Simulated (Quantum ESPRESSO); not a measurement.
# TaSe2 in Quantum ESPRESSO: work function with PBE

Aim: the work function of TaSe2 with PBE.

Program: Quantum ESPRESSO 7.5. These are calculated values, not measurements. Logs are shortened: lines on timing, memory, paths and dates and some standing lists are left out, and cuts for length are marked.

## Step 1: The structure

The cell holds a slab with vacuum, 6 atoms: a = 3.437 Å, b = 3.437 Å, c = 24.605 Å, α = 90.00°, β = 90.00°, γ = 120.00°.

## Step 2: Work function, PBE

pw.in

```
&CONTROL
  calculation = 'scf'
  prefix = 'pwscf'
  outdir = './tmp'
  pseudo_dir = './pseudo'
  tprnfor = .true.
  disk_io = 'low'
/
&SYSTEM
  ibrav = 0
  celldm(1) = 8
  nat = 6
  ntyp = 2
  ecutwfc = 86
  nbnd = 58
  occupations = 'smearing'
  smearing = 'fd'
  degauss = 0.00367493
/
&ELECTRONS
  conv_thr = 6d-09
  electron_maxstep = 150
  mixing_beta = 0.3
  mixing_mode = 'local-TF'
/
ATOMIC_SPECIES
Se    78.9710 Se.upf
Ta   180.9479 Ta.upf
CELL_PARAMETERS alat
  0.8118736565827   0.0000000000000   0.0000000000000
 -0.4059368282988   0.7031032112683   0.0000000000000
  0.0000000000000   0.0000000000000   5.8120877309733
ATOMIC_POSITIONS crystal
Se     0.0000000000    0.0000000000    0.3048161562
Ta     0.6666666667    0.3333333333    0.3698774375
Se     0.3333333333    0.6666666667    0.4349387187
Se     0.6666666667    0.3333333333    0.5650612813
Ta     0.3333333333    0.6666666667    0.6301225625
Se     0.0000000000    0.0000000000    0.6951838438
K_POINTS automatic
9 9 1 0 0 0
```

pp_density.in

```
&INPUTPP
  prefix = 'pwscf'
  outdir = './tmp'
  filplot = 'density.dat'
  plot_num = 0
/
&PLOT
  nfile = 1
  filepp(1) = 'density.dat'
  iflag = 3
  output_format = 6
  fileout = 'density.cube'
/
```

pp_potential.in

```
&INPUTPP
  prefix = 'pwscf'
  outdir = './tmp'
  filplot = 'potential.dat'
  plot_num = 11
/
&PLOT
  nfile = 1
  filepp(1) = 'potential.dat'
  iflag = 3
  output_format = 6
  fileout = 'potential.cube'
/
```

pp_elf.in

```
&INPUTPP
  prefix = 'pwscf'
  outdir = './tmp'
  filplot = 'elf.dat'
  plot_num = 8
/
&PLOT
  nfile = 1
  filepp(1) = 'elf.dat'
  iflag = 3
  output_format = 6
  fileout = 'elf.cube'
/
```

Potentials or basis: PseudoDojo 0.4.1 SR PBE standard.

The run is started by

```bash
> OMP_NUM_THREADS=1 pw.x -in pw.in > pw.out
> OMP_NUM_THREADS=1 pp.x -in pp_density.in > pp_density.out
> OMP_NUM_THREADS=1 pp.x -in pp_potential.in > pp_potential.out
> OMP_NUM_THREADS=1 pp.x -in pp_elf.in > pp_elf.out
```

pw.out:

```text
This program is part of the open-source Quantum ESPRESSO suite
     for quantum simulation of materials; please cite
[... 9 lines left out ...]
     --------------------
     sticks:   dense  smooth     PW     G-vecs:    dense   smooth      PW
     Sum        1003    1003    283               182981   182981   27897

     Using Slab Decomposition

     bravais-lattice index     =            0
     lattice parameter (alat)  =       8.0000  a.u.
     unit-cell volume          =    1698.6725 (a.u.)^3
     number of atoms/cell      =            6
     number of atomic types    =            2
     number of electrons       =        90.00
     number of Kohn-Sham states=           58
     kinetic-energy cutoff     =      86.0000  Ry
     charge density cutoff     =     344.0000  Ry
     scf convergence threshold =      6.0E-09
     mixing beta               =       0.3000
     number of iterations used =            8  local-TF  mixing
     Exchange-correlation= PBE
                           (   1   4   3   4   0   0   0)

     celldm(1)=   8.000000  celldm(2)=   0.000000  celldm(3)=   0.000000
     celldm(4)=   0.000000  celldm(5)=   0.000000  celldm(6)=   0.000000

     crystal axes: (cart. coord. in units of alat)
               a(1) = (   0.811874   0.000000   0.000000 )
               a(2) = (  -0.405937   0.703103   0.000000 )
               a(3) = (   0.000000   0.000000   5.812088 )

     reciprocal axes: (cart. coord. in units 2 pi/alat)
               b(1) = (  1.231719  0.711133 -0.000000 )
               b(2) = (  0.000000  1.422266  0.000000 )
               b(3) = (  0.000000 -0.000000  0.172055 )

     PseudoPot. # 1 for Se read from file:
     Se.upf
     Pseudo is Norm-conserving + core correction, Zval = 16.0
     Generated using ONCVPSP code by D. R. Hamann
     Using radial grid of 1214 points,  6 beta functions with:
                l(1) =   0
                l(2) =   0
                l(3) =   1
                l(4) =   1
                l(5) =   2
                l(6) =   2

     PseudoPot. # 2 for Ta read from file:
     Ta.upf
     Pseudo is Norm-conserving + core correction, Zval = 13.0
     Generated using ONCVPSP code by D. R. Hamann
     Using radial grid of 1450 points,  8 beta functions with:
                l(1) =   0
                l(2) =   0
                l(3) =   1
                l(4) =   1
                l(5) =   2
                l(6) =   2
                l(7) =   3
                l(8) =   3

     atomic species   valence    mass     pseudopotential
     Se               16.00    78.97100     Se( 1.00)
     Ta               13.00   180.94790     Ta( 1.00)

     12 Sym. Ops., with inversion, found

   Cartesian axes

     site n.     atom                  positions (alat units)
         1        Se     tau(   1) = (   0.0000000   0.0000000   1.7716182  )
         2        Ta     tau(   2) = (   0.4059368   0.2343677   2.1497601  )
         3        Se     tau(   3) = (  -0.0000000   0.4687355   2.5279020  )
         4        Se     tau(   4) = (   0.4059368   0.2343677   3.2841857  )
         5        Ta     tau(   5) = (  -0.0000000   0.4687355   3.6623276  )
         6        Se     tau(   6) = (   0.0000000   0.0000000   4.0404695  )

     number of k points=    12  Fermi-Dirac smearing, width (Ry)=  0.0037
                       cart. coord. in units 2pi/alat
        k(    1) = (   0.0000000   0.0000000   0.0000000), wk =   0.0246914
        k(    2) = (   0.0000000   0.1580296   0.0000000), wk =   0.1481481
        k(    3) = (   0.0000000   0.3160592   0.0000000), wk =   0.1481481
        k(    4) = (   0.0000000   0.4740888   0.0000000), wk =   0.1481481
        k(    5) = (   0.0000000   0.6321184   0.0000000), wk =   0.1481481
        k(    6) = (   0.1368576   0.2370444   0.0000000), wk =   0.1481481
        k(    7) = (   0.1368576   0.3950740   0.0000000), wk =   0.2962963
        k(    8) = (   0.1368576   0.5531036   0.0000000), wk =   0.2962963
        k(    9) = (   0.1368576   0.7111331   0.0000000), wk =   0.1481481
        k(   10) = (   0.2737153   0.4740888   0.0000000), wk =   0.1481481
        k(   11) = (   0.2737153   0.6321184   0.0000000), wk =   0.2962963
        k(   12) = (   0.4105729   0.7111331   0.0000000), wk =   0.0493827

     Dense  grid:   182981 G-vectors     FFT dimensions: (  40,  40, 288)

     Initial potential from superposition of free atoms

     starting charge      89.9979, renormalised to      90.0000

     negative rho (up, down):  2.108E-05 0.000E+00
     Starting wfcs are   56 randomized atomic wfcs +    2 random wfcs

     Self-consistent Calculation

     iteration #  1     ecut=    86.00 Ry     beta= 0.30
     Davidson diagonalization with overlap
     ethr =  1.00E-02,  avg # of iterations =  5.7

     Threshold (ethr) on eigenvalues was too large:
     Diagonalizing with lowered threshold

     Davidson diagonalization with overlap
     ethr =  1.49E-04,  avg # of iterations =  5.9

     total energy              =   -1230.65831406 Ry
     estimated scf accuracy    <       0.14634104 Ry

     iteration #  2     ecut=    86.00 Ry     beta= 0.30
     Davidson diagonalization with overlap
     ethr =  1.63E-04,  avg # of iterations =  1.1

     negative rho (up, down):  2.683E-08 0.000E+00

     total energy              =   -1230.62500909 Ry
     estimated scf accuracy    <       0.09090069 Ry

     iteration #  3     ecut=    86.00 Ry     beta= 0.30
     Davidson diagonalization with overlap
     ethr =  1.01E-04,  avg # of iterations =  4.2

     total energy              =   -1230.63308267 Ry
     estimated scf accuracy    <       0.01895221 Ry

     iteration #  4     ecut=    86.00 Ry     beta= 0.30
     Davidson diagonalization with overlap
     ethr =  2.11E-05,  avg # of iterations =  4.4

     total energy              =   -1230.63204387 Ry
     estimated scf accuracy    <       0.01307900 Ry

     iteration #  5     ecut=    86.00 Ry     beta= 0.30
     Davidson diagonalization with overlap
     ethr =  1.45E-05,  avg # of iterations =  5.1

     total energy              =   -1230.63261039 Ry
     estimated scf accuracy    <       0.00228453 Ry

     iteration #  6     ecut=    86.00 Ry     beta= 0.30
     Davidson diagonalization with overlap
     ethr =  2.54E-06,  avg # of iterations =  8.9

     total energy              =   -1230.63249821 Ry
     estimated scf accuracy    <       0.00164761 Ry

     iteration #  7     ecut=    86.00 Ry     beta= 0.30
     Davidson diagonalization with overlap
     ethr =  1.83E-06,  avg # of iterations =  5.5
[... 33 lines left out ...]
     iteration # 11     ecut=    86.00 Ry     beta= 0.30
     Davidson diagonalization with overlap
     ethr =  1.07E-08,  avg # of iterations =  4.2

     negative rho (up, down):  7.082E-05 0.000E+00

     total energy              =   -1230.63268998 Ry
     estimated scf accuracy    <       0.00000668 Ry

     iteration # 12     ecut=    86.00 Ry     beta= 0.30
     Davidson diagonalization with overlap
     ethr =  7.43E-09,  avg # of iterations =  5.8

     negative rho (up, down):  3.206E-05 0.000E+00

     total energy              =   -1230.63269175 Ry
     estimated scf accuracy    <       0.00000026 Ry

     iteration # 13     ecut=    86.00 Ry     beta= 0.30
     Davidson diagonalization with overlap
     ethr =  2.84E-10,  avg # of iterations =  4.0

     negative rho (up, down):  8.897E-06 0.000E+00

     total energy              =   -1230.63269178 Ry
     estimated scf accuracy    <       0.00000014 Ry

     iteration # 14     ecut=    86.00 Ry     beta= 0.30
     Davidson diagonalization with overlap
     ethr =  1.56E-10,  avg # of iterations =  3.7

     End of self-consistent calculation

          k = 0.0000 0.0000 0.0000 ( 23033 PWs)   bands (ev):

   -64.6011 -64.6011 -43.8253 -43.8253 -43.8253 -43.8253 -43.8093 -43.8093
   -43.8091 -43.8091 -43.8005 -43.8003 -43.7866 -43.7866 -43.7866 -43.7866
   -43.7662 -43.7662 -43.7662 -43.7662 -43.7535 -43.7535 -31.0672 -31.0672
   -31.0470 -31.0470 -31.0470 -31.0470 -10.8615 -10.7527  -9.5819  -9.4111
    -2.3473  -1.8148   0.7490   0.7490   0.7640   0.7640   1.1669   2.2161
     4.0121   4.0121   4.0781   4.0781   4.2146   4.2625   4.2625   4.2701
     4.2701   4.7007   8.1656   8.3211   8.3816   8.3816   8.4505   8.4505
     9.0647   9.4729

          k = 0.0000 0.1580 0.0000 ( 22963 PWs)   bands (ev):

   -64.6001 -64.6001 -43.8253 -43.8253 -43.8251 -43.8250 -43.8094 -43.8093
   -43.8092 -43.8090 -43.8003 -43.8002 -43.7865 -43.7865 -43.7863 -43.7863
   -43.7662 -43.7662 -43.7662 -43.7662 -43.7533 -43.7533 -31.0741 -31.0741
   -31.0613 -31.0612 -31.0531 -31.0531 -10.6879 -10.5791  -9.5346  -9.3746
    -2.1298  -1.6057   0.0249   0.2549   0.8272   0.8482   1.7779   2.4505
     2.4885   2.6179   3.1831   3.2363   4.1279   4.2792   4.9461   5.0837
     5.1314   5.3555   7.6192   7.7337   8.2534   8.3784   8.5344   8.6857
     9.5159  10.2540

          k = 0.0000 0.3161 0.0000 ( 22933 PWs)   bands (ev):

   -64.5975 -64.5975 -43.8253 -43.8252 -43.8246 -43.8245 -43.8095 -43.8094
   -43.8091 -43.8089 -43.7999 -43.7998 -43.7865 -43.7865 -43.7856 -43.7856
   -43.7664 -43.7664 -43.7661 -43.7661 -43.7530 -43.7530 -31.1418 -31.1418
   -31.0685 -31.0685 -31.0463 -31.0463 -10.2161 -10.1092  -9.4037  -9.2743
    -1.5729  -1.1241  -0.6442  -0.3734   0.5794   0.6229   0.9218   0.9581
     2.1221   2.4883   2.5636   2.6275   3.6644   3.8150   5.4103   5.7106
     5.7800   5.8658   7.2509   7.7056   8.2388   8.4107   9.2385   9.4143
    10.2752  10.8956

          k = 0.0000 0.4741 0.0000 ( 22874 PWs)   bands (ev):

   -64.5945 -64.5945 -43.8253 -43.8252 -43.8240 -43.8239 -43.8097 -43.8096
   -43.8089 -43.8087 -43.7995 -43.7994 -43.7865 -43.7865 -43.7849 -43.7849
   -43.7667 -43.7667 -43.7661 -43.7661 -43.7525 -43.7525 -31.2177 -31.2177
   -31.0859 -31.0859 -31.0292 -31.0292  -9.6403  -9.5472  -9.1822  -9.0945
    -1.6009  -1.4666  -0.9478  -0.6833  -0.3513   0.0814   0.7921   0.8415
     1.7228   1.7785   2.4354   2.5241   3.1576   3.3584   5.9934   6.0774
     6.1296   6.3724   8.0255   8.4451   8.5988   8.6747   9.3916   9.8734
    10.1022  10.3260

          k = 0.0000 0.6321 0.0000 ( 22818 PWs)   bands (ev):
[... 56 lines left out ...]
   -64.5932 -64.5932 -43.8250 -43.8250 -43.8240 -43.8240 -43.8096 -43.8096
   -43.8089 -43.8089 -43.7993 -43.7992 -43.7861 -43.7861 -43.7849 -43.7849
   -43.7667 -43.7667 -43.7662 -43.7662 -43.7524 -43.7524 -31.2210 -31.2210
   -31.1239 -31.1239 -31.0217 -31.0217  -9.3072  -9.2132  -9.1300  -9.0769
    -1.3637  -1.3075  -1.0907  -0.8618  -0.1400   0.2265   0.4060   0.5522
     0.5776   0.7782   1.6168   1.8754   4.7364   4.8170   4.9564   5.3120
     6.7298   6.7677   7.0843   7.5427   8.9096   9.3983  10.4070  10.4794
    10.8748  11.1107

          k = 0.2737 0.6321 0.0000 ( 22865 PWs)   bands (ev):

   -64.5917 -64.5917 -43.8248 -43.8247 -43.8239 -43.8239 -43.8097 -43.8095
   -43.8089 -43.8088 -43.7991 -43.7990 -43.7858 -43.7858 -43.7848 -43.7848
   -43.7668 -43.7668 -43.7662 -43.7662 -43.7521 -43.7521 -31.2379 -31.2379
   -31.1534 -31.1534 -31.0132 -31.0132  -9.0727  -9.0303  -8.8535  -8.8227
    -1.8704  -1.7847  -0.9983  -0.8842  -0.1422  -0.0585   0.2323   0.4576
     0.5428   0.7848   1.0795   1.4150   4.6564   4.8230   5.6788   5.8360
     6.4997   6.5350   7.3605   7.8488   8.8535   9.2764  10.0250  10.5583
    10.7291  11.0664

          k = 0.4106 0.7111 0.0000 ( 22836 PWs)   bands (ev):

   -64.5912 -64.5912 -43.8244 -43.8244 -43.8242 -43.8241 -43.8096 -43.8094
   -43.8090 -43.8090 -43.7990 -43.7990 -43.7854 -43.7854 -43.7851 -43.7851
   -43.7668 -43.7668 -43.7662 -43.7662 -43.7521 -43.7521 -31.2038 -31.2038
   -31.2038 -31.2038 -31.0104 -31.0104  -8.8831  -8.8831  -8.8427  -8.8427
    -1.3094  -1.3094  -1.1274  -0.9862  -0.9862  -0.9146   0.4240   0.4240
     0.7275   0.7367   0.9709   0.9709   5.4686   5.4686   5.5255   5.7209
     5.7209   5.8751   7.9874   8.3061   8.3061   8.7293  10.1672  10.1672
    11.7955  11.9148

     the Fermi energy is     4.0908 ev

!    total energy              =   -1230.63269178 Ry
     estimated scf accuracy    <          3.2E-09 Ry
     smearing contrib. (-TS)   =      -0.00260744 Ry
     internal energy E=F+TS    =   -1230.63008434 Ry

     The total energy is F=E-TS. E is the sum of the following terms:
     one-electron contribution =   -6174.11187388 Ry
     hartree contribution      =    3085.88851956 Ry
     xc contribution           =    -253.18221081 Ry
     ewald contribution        =    2110.77548078 Ry

     convergence has been achieved in  14 iterations

     Forces acting on atoms (cartesian axes, Ry/au):

     atom    1 type  1   force =     0.00000000    0.00000000   -0.04848648
     atom    2 type  2   force =     0.00000000    0.00000000    0.00064985
     atom    3 type  1   force =     0.00000000    0.00000000    0.04387539
     atom    4 type  1   force =     0.00000000    0.00000000   -0.04387539
     atom    5 type  2   force =    -0.00000000   -0.00000000   -0.00064985
     atom    6 type  1   force =     0.00000000    0.00000000    0.04848648

     Total force =     0.092481     Total SCF correction =     0.000342

=------------------------------------------------------------------------------=
   JOB DONE.
=------------------------------------------------------------------------------=
```

Run time: 7.8 min. Hardware: 1 thread of Arm Neoverse V1, shared host; peak memory 0.56 GiB.

What came out:

```yaml
Free_energy: -16743.6108 eV
Largest_force: 1.247 eV/Å
Band_gap_on_the_k_mesh: none (metal or under the smearing width)
Work_function_of_the_upper_face: 4.72 eV
Work_function_of_the_lower_face: 4.72 eV
```

Forces in eV/Å, atoms in the order of the input:
```
Se   0.000  0.000 -1.247
Ta   0.000  0.000  0.017
Se   0.000  0.000  1.128
Se   0.000  0.000 -1.128
Ta   0.000  0.000 -0.017
Se   0.000  0.000  1.247
```

Levels at points of the mesh, in eV from the Fermi level:
| k point | band 41 | band 42 | band 43 | band 44 | band 45 | band 46 | band 47 | band 48 |
| --- | --- | --- | --- | --- | --- | --- | --- | --- |
| (0.00, 0.00, 0.00) | -0.08 | -0.08 | -0.01 | -0.01 | 0.12 | 0.17 | 0.17 | 0.18 |

Caveat: the cell's inner coordinates are idealised or old, which leaves forces on the atoms. The run has no spin-orbit coupling, so splittings on Ta are missing.
